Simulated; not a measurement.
**Calculated electric field gradients for Si3N4**

The cell is an entry of the Crystallography Open Database (COD), its atoms then relaxed with PBE in this cell.

```yaml
crystal:
  lattice:
    - [7.78530, 0.00000, 0.00000]
    - [-3.89265, 6.74227, 0.00000]
    - [0.00000, 0.00000, 5.64310]
  atoms:
    - { symbol: Si, position: [0.08239, 0.51199, 0.68302] }
    - { symbol: Si, position: [0.48801, 0.57040, 0.68302] }
    - { symbol: Si, position: [0.42960, 0.91761, 0.68302] }
    - { symbol: Si, position: [0.51199, 0.08239, 0.18302] }
    - { symbol: Si, position: [0.57040, 0.48801, 0.18302] }
    - { symbol: Si, position: [0.91761, 0.42960, 0.18302] }
    - { symbol: Si, position: [0.25350, 0.16749, 0.47550] }
    - { symbol: Si, position: [0.83251, 0.08601, 0.47550] }
    - { symbol: Si, position: [0.91399, 0.74650, 0.47550] }
    - { symbol: Si, position: [0.16749, 0.25350, 0.97550] }
    - { symbol: Si, position: [0.08601, 0.83251, 0.97550] }
    - { symbol: Si, position: [0.74650, 0.91399, 0.97550] }
    - { symbol: N, position: [0.00000, 0.00000, 0.47642] }
    - { symbol: N, position: [0.00000, 0.00000, 0.97642] }
    - { symbol: N, position: [0.33333, 0.66667, 0.62599] }
    - { symbol: N, position: [0.66667, 0.33333, 0.12599] }
    - { symbol: N, position: [0.65569, 0.61015, 0.45586] }
    - { symbol: N, position: [0.38985, 0.04554, 0.45586] }
    - { symbol: N, position: [0.95446, 0.34431, 0.45586] }
    - { symbol: N, position: [0.61015, 0.65569, 0.95586] }
    - { symbol: N, position: [0.04554, 0.38985, 0.95586] }
    - { symbol: N, position: [0.34431, 0.95446, 0.95586] }
    - { symbol: N, position: [0.31539, 0.31867, 0.72205] }
    - { symbol: N, position: [0.68133, 0.99672, 0.72205] }
    - { symbol: N, position: [0.00328, 0.68461, 0.72205] }
    - { symbol: N, position: [0.31867, 0.31539, 0.22205] }
    - { symbol: N, position: [0.99672, 0.68133, 0.22205] }
    - { symbol: N, position: [0.68461, 0.00328, 0.22205] }
```

Atoms are numbered from 1 in the order listed; like atoms form one site, named after its first atom.

Level of theory: DFT, r2SCAN, plane waves and PAW, scalar-relativistic, 500 eV cutoff, Γ-centred 4×4×5 k-points, Fermi–Dirac smearing 0.02 eV.

Conventions: |V_zz| ≥ |V_yy| ≥ |V_xx|, η = (V_xx − V_yy)/V_zz, C_Q = eQV_zz/h.

¹⁴N: I = 1, Q = 20.44 mb. Q values from Pyykkö, Mol. Phys. 116, 1328 (2018).

| site | atoms (order as listed) | first shell | V_zz (10²¹ V/m²) | η | C_Q (MHz) |
| --- | --- | --- | --- | --- | --- |
| Si1 | 1, 2, 3, 4, 5, 6 | 4 N at 1.74–1.76 Å | -1.57 | 0.97 | – |
| Si7 | 7, 8, 9, 10, 11, 12 | 4 N at 1.73–1.75 Å | 0.88 | 0.76 | – |
| N13 | 13, 14 | 3 Si at 1.74 Å | -5.69 | 0.00 | -2.81 |
| N15 | 15, 16 | 3 Si at 1.74 Å | -3.82 | 0.00 | -1.89 |
| N17 | 17, 18, 19, 20, 21, 22 | 3 Si at 1.74–1.76 Å | -4.62 | 0.12 | -2.28 |
| N23 | 23, 24, 25, 26, 27, 28 | 3 Si at 1.73–1.75 Å | -4.52 | 0.11 | -2.23 |

An axis of threefold or higher order runs through N13 and N15, so V_zz lies along it and η is zero. At N17 and N23 V_zz stands upright on the plane through its three neighbours (within 4°) in each case.

Si has no stable isotope with a ground-state quadrupole moment in the table, so no C_Q is given.

The database positions were far from equilibrium, so the relaxed structure may not be the compound's real one. Where η is near 1 the sign of V_zz means little.

The run took 2.2 min of wall time (2.2 min of CPU time) and 1.2 GiB at its peak, on 1 thread of Arm Neoverse V1 (aarch64; 8 cores open to the job, memory cap 2.5 GiB, no GPU), a shared host with a load of 0.6 a core.
